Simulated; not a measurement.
## Structures of Ta$_{3}$Si: which is lowest?

Plane-wave DFT with scalar-relativistic PAW potentials, cutoff 500 eV, Γ-centred meshes chosen by cell and gap, Gaussian smearing with energies taken to zero width. Every cell was relaxed (cell and atoms) in a run of its own, within the symmetry of its start. Functional: r2SCAN.

Relaxed structures (starts from databases or built by putting these elements on another compound's sites):
A. Fm-3m, 4 atoms in the computed cell, a = 6.424 Å; sites (symmetry × multiplicity) Ta -43m × 8 + m-3m × 4, Si m-3m × 4; start: built
B. Pm-3m, 4 atoms in the computed cell, a = 4.059 Å; sites (symmetry × multiplicity) Ta 4/mm.m × 3, Si m-3m × 1; start: built
C. Pm-3n, 8 atoms in the computed cell, a = 5.098 Å; sites (symmetry × multiplicity) Ta -4m.2 × 6, Si m-3. × 2; start: built

Problem. Rank them by energy. Could pressure change the order?

Solution.
| structure | group | E − E(lowest) (meV/atom) | V (Å³/atom) | gap on mesh (eV) |
| --- | --- | --- | --- | --- |
| C | Pm-3n | 0.0 | 16.56 | 0.00 |
| B | Pm-3m | 118 | 16.72 | 0.00 |
| A | Fm-3m | 278 | 16.57 | 0.00 |

C is lowest, 118 meV/atom under B. The two lowest differ in volume by under 3 %, too little for a first-order estimate of what pressure does to that pair (other pairs aren't weighed here); with rigid cells even 3 % in favour of the higher one would need about 38 GPa. Other structures may lie lower than all of these, and vibrations aren't counted.

Spin-orbit coupling is left out, which matters for the bands of heavy elements.

Timing: 3 timed runs behind this (r2SCAN cell relaxation; inputs of 4 to 8 atoms) needed 28 s to 2.8 min of wall time each, on one thread of Intel Xeon 6975P-C (Granite Rapids) or Intel Xeon Platinum 8259CL (Skylake/Cascade Lake). Launch command of the longest: `dft run input.yaml --threads 1 --pin off --max-ram 3072MiB --backend cpu --events-out ev --progress --plain --runs-dir out`. The hosts were shared, so the times are rough. The program was a development build.
